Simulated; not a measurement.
# Relaxation of YSi2Ru2

Wanted: the geometry at rest of YSi2Ru2 (a database structure at a slightly changed volume), relaxing cell and atoms, and its electronic structure there.

The COD entry's cell or inner coordinates are ideal or old and differ from later refinements, so a difference from it is no clean test against experiment.

Computed, not measured: unnamed code, DFT, PBE, no spin polarisation, plane waves, PAW.

**Experimental background.**

From “Revealing the intrinsic electronic structure and complex fermiology of YRu2Si2 using angle-resolved photoemission spectroscopy”, 2023, arxiv:2304.07871, for a bulk crystal of YSi2Ru2: lattice constant c 9.546 ± 0.002 Å.

How close the calculation comes is told below.

## 1. The structure

It takes space group I4/mmm (No. 139, tetragonal). Conventional cell: a = 4.166 Å, b = 4.166 Å, c = 9.561 Å, α = 90.00°, β = 90.00°, γ = 90.00°. Y (site symmetry 4/mmm) has 8 Ru at 3.17 Å and 10 Si at 3.18 to 3.59 Å as nearest neighbours. Around Ru (site symmetry -4m2) lie 4 Si at 2.40 Å. Si (site symmetry 4mm) is surrounded by 1 Si at 2.39 Å and 4 Ru at 2.40 Å and 4 Y at 3.18 Å.

Coordinates:

```
CELL_PARAMETERS angstrom
0.00000 4.16591 0.00000
4.16591 0.00000 0.00000
2.08296 2.08296 -4.78027
ATOMIC_POSITIONS crystal
Y 0.00000 0.00000 0.00000
Ru 0.75000 0.25000 0.50000
Ru 0.25000 0.75000 0.50000
Si 0.37500 0.37500 0.25000
Si 0.62500 0.62500 0.75000
```

It starts from an earlier solution of the starting cell (checkpoint.read).

## 2. The walk to rest

input.yaml

```yaml
crystal:
  lattice:
    - [0.0, 4.16591, 0.0]
    - [4.16591, 0.0, 0.0]
    - [2.082955, 2.082955, -4.780266]
  atoms:
    - { symbol: "Y", position: [0.0, 0.0, 0.0] }
    - { symbol: Ru, position: [0.75, 0.25, 0.5] }
    - { symbol: Ru, position: [0.25, 0.75, 0.5] }
    - { symbol: Si, position: [0.375, 0.375, 0.25] }
    - { symbol: Si, position: [0.625, 0.625, 0.75] }
  symmetry: { tolerance: 0.0003 }
kpoints:
  mp_grid: { grid: [7, 7, 7], shift: [0, 0, 0] }
magnetization:
  spin_polarized: false
scf:
  occupations: { method: fermi_dirac }
  lower_state_search: "off"
hamiltonian:
  pseudopotentials: { kind: paw }
  xc: pbe
basis:
  ecutwfc: 420
  fft_grid_basis: typed
relax:
  max_steps: 80
  cell: { p_target: 0.0 }
output:
  forces: true
  stress: true
  eigenvalues: true
  bader: true
  populations: true
  elf: true
  write_potential: true
  volumetric_format: npy
  dos:
    e_range: [-12, 8]
    de: 0.05
    projected: { site_lists: { Ru: [Ru], Si: [Si], "Y": ["Y"] } }
  write_density: true
checkpoint:
  read: saved_state
```

Command:

```console
$ dft run input.yaml --threads 2 --pin off --max-ram 3584MiB --backend cpu --events-out ev --progress --plain --runs-dir out
```

Standard output:

```text
Warning: checkpoint.read: basis.xc_grid differs: saved 1, current 2 (points along each axis for each point of the dense box; where the key is left out runs that use forces, runs that use the stress, dielectric runs by a finite field, finite-displacement phonons, runs of phonons.displacement_patterns under a GGA or a meta-GGA, phonons by method: dfpt, dielectric runs by the response, runs on support functions, runs on PAW files under a meta-GGA or a hybrid on one, runs at kind: all_electron or under a hybrid on a GGA, runs under a text's formulas of a gradient, and runs on PAW files that evaluate rPW86 or Becke's exchange or LYP's correlation can take a finer level, which can go by the root key accuracy; a number is taken as typed: the saved number, typed, holds this deck to the state's level, where the deck is accepted there); the SCF iterates at this deck's level from the saved density; a trajectory continued from that state goes on on another energy surface; basis.xc_grid: 1, typed and accepted, keeps it on the saved one
Warning: RAYON_NUM_THREADS=2 ignored (pool sized by the plan → 2); use --threads N
Engine: dft, x86_64-unknown-linux-gnu
Pseudopotentials: kind: paw
Pseudopotential: Y, paw, valence charge 11, recommended cutoff 420 eV (normal), Y.paw
Pseudopotential: Ru, paw, valence charge 16, recommended cutoff 420 eV (normal), Ru.paw
Pseudopotential: Si, paw, valence charge 4, recommended cutoff 420 eV (normal), Si.paw
Functional definition: PBE
  parameter kappa = 0.804
  parameter beta = 0.06672455060314922
  exchange = pbe_x(kappa = kappa, mu = beta*pi^2/3)
  correlation = pbe_c(beta = beta)
Crystal: 5 atoms, lattice volume = 82.961 Å³
Basis set: ecut = 420 eV, 1635 PW (Γ), exchange–correlation on 60×60×80 points (8 copies of the dense FFT grid, shifted against one another)
Bands: 31, of which v1, the nominal top of the filled ones, is band 26 counted from 1 (25 counted from 0)
Symmetry: 16 space group operations
Space group: I4/mmm (ITA 139), of the structure as read, at distance tolerance 1.3e-3 Å
k-points: 40 of 343
Non-local potential: Y, projectors of the file, l = 0: 3, l = 1: 2, l = 2: 2, l = 3: 1
Non-local potential: Ru, projectors of the file, l = 0: 3, l = 1: 2, l = 2: 2, l = 3: 1
Non-local potential: Si, projectors of the file, l = 0: 2, l = 1: 2, l = 2: 2
PAW form: soft (Blöchl's): semilocal exchange-correlation on the pseudo side does not see the compensation charge
PAW one-centre angular grid: Y, 590 points (default); XC on 64 Gauss nodes
PAW one-centre angular grid: Ru, 590 points (default); XC on 64 Gauss nodes
PAW one-centre angular grid: Si, 110 points (default); XC on 64 Gauss nodes
Initial density: read from a saved state, or passed on in memory by an earlier SCF of this step, an earlier step, the calling program or the single point that the run made first
Initial wavefunctions: pseudopotential atomic-orbital guess
Functional: x = pbe(κ = 0.804, μ = 0.2195149727645171), c = pbe(β = 0.06672455060314922)
iter 1 solved again at ethr=3.07e-6 eV; its pass at ethr=3.10e-3 eV (dr2=1.56e-3 eV) is discarded
SCF iter   1: F=—  HF=-16882.152595 eV  |F-HF|=—  |Δ(HF+E_count)|=         —  Δρ=9.60e-4  dr2=1.30e-3  ethr=3.07e-6  ⟨swp⟩=2.5  Hψ=7470  notcnv=0
preconditioner: auto → Kerker (q_TF=auto, 2.516 Å⁻¹)  [metal: Δε(μ)=0.050 eV  Ē_g=9.114 eV  σ=0.100 eV  W_gap=0.12  n_scr=30 (ndim 8)  ℏωp=23.4 eV  f_vac=0.000  D(μ)=2.54/eV (n_scr^D=14)]
SCF iter   2: F=—  HF=-16882.152516 eV  |F-HF|=—  |Δ(HF+E_count)|=   7.93e-5  Δρ=4.78e-4  dr2=4.45e-4  ethr=2.54e-6  ⟨swp⟩=1.0  Hψ=1240  notcnv=0
SCF iter   3: F=—  HF=-16882.152452 eV  |F-HF|=—  |Δ(HF+E_count)|=   6.41e-5  Δρ=8.63e-5  dr2=2.03e-5  ethr=8.73e-7  ⟨swp⟩=2.3  Hψ=1679  notcnv=0
SCF iter   4: F=—  HF=-16882.152434 eV  |F-HF|=—  |Δ(HF+E_count)|=   1.77e-5  Δρ=3.03e-5  dr2=7.88e-7  ethr=3.98e-8  ⟨swp⟩=2.0  Hψ=1719  notcnv=0
iter 5 did not close the SCF: its close was put off for the readings that it lacked (scf_convergence_deferred on its scf_iter line)
SCF iter   5: F=-16882.152434 eV  HF=-16882.152434 eV  |F-HF|=2.22e-8  |Δ(HF+E_count)|=   8.00e-8  Δρ=7.89e-6  dr2=6.97e-8  ethr=1.55e-9  ⟨swp⟩=2.1  Hψ=1825  notcnv=0
SCF iter   6: F=-16882.152434 eV  HF=-16882.152434 eV  |F-HF|=2.26e-9  |Δ(HF+E_count)|=   9.92e-9  Δρ=1.95e-6  dr2=4.78e-9  ethr=1.37e-10  ⟨swp⟩=5.5  Hψ=7395  notcnv=0
SCF 1 converged in 6 iterations: F = -16882.152434 eV  dr2 = 4.78e-9
relax step   1: F+E_penalty+E_count = -16882.15243412 eV  Δ(F+E_penalty+E_count) = +0.000e0 eV  max|allowed force component| = 1.020e0 eV/Å  Δτ_max = 0.0000 Å  P = -0.129 GPa  Ω = 82.961 Å³  (6 SCF iters, dr2 threshold 1.00e-7 eV, accepted)
Crystal: 5 atoms, lattice volume = 83.426 Å³
Initial density: handed on by an earlier stage of this run
Initial wavefunctions: those handed on with the density
iter 1 solved again at ethr=8.66e-5 eV; its pass at ethr=3.10e-3 eV (dr2=4.42e-2 eV) is discarded
SCF iter   1: F=—  HF=-16882.206431 eV  |F-HF|=—  |Δ(HF+E_count)|=         —  Δρ=4.41e-3  dr2=4.32e-2  ethr=8.66e-5  ⟨swp⟩=1.0  Hψ=4955  notcnv=0
preconditioner: auto → Kerker (q_TF=auto, 2.513 Å⁻¹)  [metal: Δε(μ)=0.026 eV  Ē_g=9.144 eV  σ=0.100 eV  W_gap=0.07  n_scr=30 (ndim 8)  ℏωp=23.4 eV  f_vac=0.000  D(μ)=2.30/eV (n_scr^D=14)]
SCF iter   2: F=—  HF=-16882.201962 eV  |F-HF|=—  |Δ(HF+E_count)|=   4.47e-3  Δρ=2.10e-3  dr2=1.16e-2  ethr=8.48e-5  ⟨swp⟩=1.0  Hψ=1240  notcnv=0
SCF iter   3: F=—  HF=-16882.200058 eV  |F-HF|=—  |Δ(HF+E_count)|=   1.90e-3  Δρ=3.64e-4  dr2=3.42e-4  ethr=2.27e-5  ⟨swp⟩=2.0  Hψ=1526  notcnv=0
SCF iter   4: F=—  HF=-16882.199991 eV  |F-HF|=—  |Δ(HF+E_count)|=   6.69e-5  Δρ=9.64e-5  dr2=1.16e-5  ethr=6.70e-7  ⟨swp⟩=2.1  Hψ=1755  notcnv=0
SCF iter   5: F=—  HF=-16882.199990 eV  |F-HF|=—  |Δ(HF+E_count)|=   1.49e-6  Δρ=3.42e-5  dr2=1.06e-6  ethr=2.27e-8  ⟨swp⟩=2.0  Hψ=2232  notcnv=0
SCF iter   6: F=-16882.199989 eV  HF=-16882.199989 eV  |F-HF|=2.62e-8  |Δ(HF+E_count)|=   1.81e-7  Δρ=5.52e-6  dr2=4.18e-8  ethr=9.80e-10  ⟨swp⟩=9.4  Hψ=8656  notcnv=0
SCF 2 converged in 6 iterations: F = -16882.199989 eV  dr2 = 4.18e-8
relax step   2: F+E_penalty+E_count = -16882.19998935 eV  Δ(F+E_penalty+E_count) = -4.756e-2 eV  max|allowed force component| = 4.240e-1 eV/Å  Δτ_max = 0.0356 Å  P = -0.264 GPa  Ω = 83.426 Å³  energy of the carried Pulay correction = -1.128e-4 eV  (6 SCF iters, dr2 threshold 5.00e-7 eV, accepted)
Crystal: 5 atoms, lattice volume = 83.406 Å³
Basis set: ecut = 420 eV, 1637 PW (Γ), exchange–correlation on 60×60×80 points (8 copies of the dense FFT grid, shifted against one another)
iter 1 solved again at ethr=1.53e-5 eV; its pass at ethr=3.10e-3 eV (dr2=7.81e-3 eV) is discarded
SCF iter   1: F=—  HF=-16882.212831 eV  |F-HF|=—  |Δ(HF+E_count)|=         —  Δρ=1.91e-3  dr2=7.96e-3  ethr=1.53e-5  ⟨swp⟩=1.6  Hψ=5849  notcnv=0
preconditioner: auto → Kerker (q_TF=auto, 2.514 Å⁻¹)  [metal: Δε(μ)=0.025 eV  Ē_g=9.171 eV  σ=0.100 eV  W_gap=0.06  n_scr=30 (ndim 8)  ℏωp=23.4 eV  f_vac=0.000  D(μ)=2.28/eV (n_scr^D=14)]
SCF iter   2: F=—  HF=-16882.211890 eV  |F-HF|=—  |Δ(HF+E_count)|=   9.41e-4  Δρ=9.86e-4  dr2=2.27e-3  ethr=1.53e-5  ⟨swp⟩=1.1  Hψ=1242  notcnv=0
SCF iter   3: F=—  HF=-16882.211387 eV  |F-HF|=—  |Δ(HF+E_count)|=   5.03e-4  Δρ=2.11e-4  dr2=1.24e-4  ethr=4.45e-6  ⟨swp⟩=2.1  Hψ=1557  notcnv=0
SCF iter   4: F=—  HF=-16882.211372 eV  |F-HF|=—  |Δ(HF+E_count)|=   1.51e-5  Δρ=5.15e-5  dr2=3.16e-6  ethr=2.44e-7  ⟨swp⟩=2.1  Hψ=1889  notcnv=0
iter 5 did not close the SCF: its close was put off for the readings that it lacked (scf_convergence_deferred on its scf_iter line)
SCF iter   5: F=-16882.211371 eV  HF=-16882.211371 eV  |F-HF|=7.51e-8  |Δ(HF+E_count)|=   7.37e-7  Δρ=1.45e-5  dr2=1.56e-7  ethr=6.19e-9  ⟨swp⟩=2.0  Hψ=2035  notcnv=0
SCF iter   6: F=-16882.211371 eV  HF=-16882.211371 eV  |F-HF|=6.45e-9  |Δ(HF+E_count)|=   3.36e-8  Δρ=2.39e-6  dr2=1.06e-8  ethr=3.06e-10  ⟨swp⟩=6.3  Hψ=8105  notcnv=0
SCF 3 converged in 6 iterations: F = -16882.211371 eV  dr2 = 1.06e-8
relax step   3: F+E_penalty+E_count = -16882.21137129 eV  Δ(F+E_penalty+E_count) = -1.138e-2 eV  max|allowed force component| = 3.444e-2 eV/Å  Δτ_max = 0.0213 Å  P = +0.515 GPa  Ω = 83.406 Å³  energy of the carried Pulay correction = -1.080e-4 eV  (6 SCF iters, dr2 threshold 5.00e-7 eV, accepted)
Crystal: 5 atoms, lattice volume = 83.873 Å³
iter 1 solved again at ethr=6.32e-6 eV; its pass at ethr=3.10e-3 eV (dr2=3.22e-3 eV) is discarded
SCF iter   1: F=—  HF=-16882.212234 eV  |F-HF|=—  |Δ(HF+E_count)|=         —  Δρ=1.31e-3  dr2=3.33e-3  ethr=6.32e-6  ⟨swp⟩=2.0  Hψ=4892  notcnv=0
preconditioner: auto → Kerker (q_TF=auto, 2.511 Å⁻¹)  [metal: Δε(μ)=0.015 eV  Ē_g=9.150 eV  σ=0.100 eV  W_gap=0.04  n_scr=30 (ndim 8)  ℏωp=23.3 eV  f_vac=0.000  D(μ)=2.28/eV (n_scr^D=14)]
SCF iter   2: F=—  HF=-16882.211878 eV  |F-HF|=—  |Δ(HF+E_count)|=   3.56e-4  Δρ=5.64e-4  dr2=7.19e-4  ethr=6.32e-6  ⟨swp⟩=1.0  Hψ=1240  notcnv=0
SCF iter   3: F=—  HF=-16882.211781 eV  |F-HF|=—  |Δ(HF+E_count)|=   9.72e-5  Δρ=1.16e-4  dr2=2.28e-5  ethr=1.41e-6  ⟨swp⟩=2.2  Hψ=1532  notcnv=0
SCF iter   4: F=—  HF=-16882.211789 eV  |F-HF|=—  |Δ(HF+E_count)|=   7.94e-6  Δρ=2.81e-5  dr2=8.19e-7  ethr=4.48e-8  ⟨swp⟩=2.1  Hψ=1848  notcnv=0
iter 5 did not close the SCF: its close was put off for the readings that it lacked (scf_convergence_deferred on its scf_iter line)
SCF iter   5: F=-16882.211789 eV  HF=-16882.211789 eV  |F-HF|=5.11e-8  |Δ(HF+E_count)|=   4.73e-8  Δρ=8.93e-6  dr2=7.44e-8  ethr=1.61e-9  ⟨swp⟩=2.5  Hψ=2004  notcnv=0
SCF iter   6: F=-16882.211789 eV  HF=-16882.211789 eV  |F-HF|=2.47e-10  |Δ(HF+E_count)|=   1.19e-8  Δρ=1.30e-6  dr2=1.44e-9  ethr=1.46e-10  ⟨swp⟩=5.3  Hψ=7387  notcnv=0
SCF 4 converged in 6 iterations: F = -16882.211789 eV  dr2 = 1.44e-9
```

[end of part 1 of 2]

The run behind this (5 atoms in its input) took 28 s on 2 threads (processor not recorded). The program was a development build.
